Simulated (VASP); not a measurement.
Crystal: HfPbO3.

```
Hf Pb O
1.0
     4.15548    0.00000    0.00000
     0.00000    4.15548    0.00000
     0.00000    0.00000    4.15548
Hf Pb O
1 1 3
Direct
  0.50000 0.50000 0.50000
  0.00000 0.00000 0.00000
  0.00000 0.50000 0.50000
  0.50000 0.00000 0.50000
  0.50000 0.50000 0.00000
```

The cell comes from a database or a generator and needn't be the stable form of this composition.

* Program: VASP 6.6.1
* Task: relaxation of cell and atoms
* Functional: PBEsol
* Potentials or basis: VASP PAW PBE potentials, release 64 (Hf_pv, Pb_d, O)
* Cutoff: 600 eV
* k mesh: 8 × 8 × 8
* Occupations: gaussian, width 0.02 eV
* Spin: no spin polarisation

At the start: pressure -6.0 GPa; volume 14.35 Å³/atom.

Where does the relaxation end?

Over 3 steps the energy falls by 9.8 meV/atom and the volume is 13.85 Å³/atom (-3.5 %); space group Pm-3m (No. 221, to 0.05 Å).

The path:
```
step  energy change (eV)  largest force (eV/Å)  pressure (GPa)  volume (Å³)
   1              0.0000                0.0000           -6.00        71.76
   2              0.0255                0.0000            8.53        66.32
   3             -0.0491                0.0000           -0.04        69.25
```

Final structure:
```
Hf Pb O
1.0
     4.10646    0.00000    0.00000
     0.00000    4.10646    0.00000
     0.00000    0.00000    4.10646
Hf Pb O
1 1 3
Direct
  0.50000 0.50000 0.50000
  0.00000 0.00000 0.00000
  0.00000 0.50000 0.50000
  0.50000 0.00000 0.50000
  0.50000 0.50000 0.00000
```

Caveat: the PAW data sets were made with another functional, which shifts forces and pressure a little.

Cost: the PBEsol cell relaxation behind this (5 atoms in its input) took 3.5 min of wall time on one MPI rank of Intel Xeon Platinum 8375C (Ice Lake). Command: `mpirun -np 1 vasp_std > vasp.out`. The host was shared with other jobs.
